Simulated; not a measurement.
Space group P6_3mc (No. 186). a = 4.049 Å, b = 4.049 Å, c = 6.673 Å, α = 90.00°, β = 90.00°, γ = 120.00°
| atom | site | symmetry | x | y | z |
| --- | --- | --- | --- | --- | --- |
| Ga | 2b | 3m. | 0.3333 | 0.6667 | 0.9999 |
| As | 2b | 3m. | 0.3333 | 0.6667 | 0.3741 |

Equation of state of this GaAs structure (not necessarily the ground state), with shape and atoms relaxed at each volume where symmetry leaves them free. Method: DFT PBE, scalar-relativistic, plane waves, PAW.

Cutoff 420 eV; k points 12×12×6 on the computed 4-atom cell (Γ-centred); Gaussian smearing, width 0.02 eV; no spin polarisation.

```
V (Å³/atom) E − E(largest V) (meV/atom) P (GPa) gap on mesh (eV)
     20.845                        46.21    10.50              0.94
     21.556                         7.22     7.18              0.85
     22.267                       -18.24     4.38              0.63
     22.977                       -32.29     2.02              0.39
     23.688                       -36.72     0.03              0.18
     24.399                       -33.05    -1.62              0.00
     25.109                       -22.65    -3.03              0.00
     26.057                         0.00    -4.57              0.00
```

Question: Fit a third-order Birch–Murnaghan equation to E(V).

Answer: V0 = 23.70 Å³/atom, B0 = 60 GPa, B0' = 4.7.

This wurtzite form isn't the usual stable structure of the compound.

Wall time of the runs with 4 atoms in the input, where recorded: PBE fixed-volume relaxation (7 runs), 46 to 79 s each; PBE cell relaxation, 1.7 min. They ran on one thread of Arm Neoverse V1. Launch command: `dft run input.yaml --threads 1 --pin off --max-ram 2560MiB --backend cpu --events-out ev --progress --plain --runs-dir out`. Each time covers all that its run computed. The hosts were shared, and the program was a development build.
